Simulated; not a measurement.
**One structure, 3 elements: AlTl, TlGa, TlIn**

Plane-wave DFT with scalar-relativistic PAW potentials, cutoff 420 eV, Γ-centred meshes chosen by cell and gap, Gaussian smearing with energies taken to zero width. Every cell was relaxed (cell and atoms) in a run of its own, within the symmetry of its start. Functional: PBEsol.

All members share space group R-3m and the same sites; only the element on one set of sites changes (Al, Ga, In). Members needn't be the stable form of their composition. Energies over the elements, where given, are against the elements' standard states in the same functional (H₂, N₂, O₂ and halogens uncorrected, Hg as a solid). The first member:

Space group R-3m:H (No. 166). a = 3.212 Å, b = 3.212 Å, c = 15.482 Å, α = 90.00°, β = 90.00°, γ = 120.00°
| atom | site | symmetry | x | y | z |
| --- | --- | --- | --- | --- | --- |
| Tl | 3b | -3m | 0.6667 | 0.3333 | 0.8333 |
| Al | 3a | -3m | 0.0000 | 0.0000 | 0.0000 |

| compound | V (Å³/atom) | a (Å) | c (Å) | energy over elements (eV/atom) |
| --- | --- | --- | --- | --- |
| AlTl | 23.05 | 3.212 | 15.482 | 0.279 |
| TlIn | 26.98 | 3.362 | 16.536 | 0.015 |

Task: Predict the member with Ga.

Result: V (Å³/atom) 23.71, a (Å) 3.367, c (Å) 14.491, energy over elements (eV/atom) 0.137. Interpolating linearly in period between Al and In would give 25.01 Å³/atom (5.5 % too large), with 0.147 eV/atom over the elements. Over the whole series the volume grows at each step down the group; all are metallic on the mesh; none is bound against its elements in this structure, and In comes closest. Ga is hardly larger than Al here (23.71 against 23.05 Å³/atom), as one expects from the filled 3d shell's poor screening.

Spin-orbit coupling is left out, which matters for the bands of heavy elements. For Tl, Pb and Bi spin-orbit coupling shifts energies too.

Time and hardware: 7 timed runs behind this needed 0.42 s to 2.6 min of wall time each (median 39 s), on 1 to 4 threads (processor not recorded). The program was a development build.
